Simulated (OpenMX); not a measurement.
# Cu2O (Cuprite): equation of state with PBE

**What was measured.**

From “Phonons, Nature of Bonding and Their Relation to Anomalous Thermal Expansion Behavior of M2O (M=Au, Ag, Cu)”, 2013, arxiv:1311.4701, for a bulk crystal of Cu2O: bulk modulus 112 GPa.

Cu2O (Cuprite):

```
Cu O
1.0
     4.26000    0.00000    0.00000
     0.00000    4.26000    0.00000
     0.00000    0.00000    4.26000
Cu O
4 2
Direct
  0.75000 0.25000 0.75000
  0.75000 0.75000 0.25000
  0.25000 0.75000 0.75000
  0.25000 0.25000 0.25000
  0.50000 0.50000 0.50000
  0.00000 0.00000 0.00000
```

- Program: OpenMX 3.8.5
- Task: equation of state
- Functional: PBE
- Potentials or basis: OpenMX 2013 PBE set, Cu6.0H-s3p2d2, O6.0-s2p2d1, fixed grid of 56 × 56 × 56 points
- k mesh: 7 × 7 × 7
- Occupations: fermi-dirac, width 0.05 eV
- Spin: no spin polarisation
- Mixing scheme: rmm-diisk
- SCF threshold: 1e-08 Ha
- Solver: band
- Grid points, held for all volumes: 56 × 56 × 56

```
Equilibrium volume                      : 13.58 Å³/atom
Bulk modulus                            : 103 GPa
Pressure derivative of the bulk modulus : 4.4 (rough: it moves with the points fitted)
```

Energy against volume, from the lowest point:
```
volume (Å³/atom)  energy (meV/atom)
          12.112              63.21
          12.369              41.21
          12.627              24.74
          12.885              12.80
          13.142               4.66
          13.400               0.64
          13.658               0.00
```

Measured bulk modulus of Cu2O: 112 GPa (quoted in “Phonons, Nature of Bonding and Their Relation to Anomalous Thermal Expansion Behavior of M2O (M=Au, Ag, Cu)”, 2013, arxiv:1311.4701). This calculation gives 103 GPa (-7.6 %). The fit is for a static lattice scaled at fixed shape and fixed fractional positions.

Caveat: volumes in these bases differ from converged ones by about 1 %, for some elements by several; the basis of atomic orbitals isn't converged, which shifts pressures, moduli and gaps; the run has no spin polarisation. PBE usually gives volumes a little too large and moduli too small.
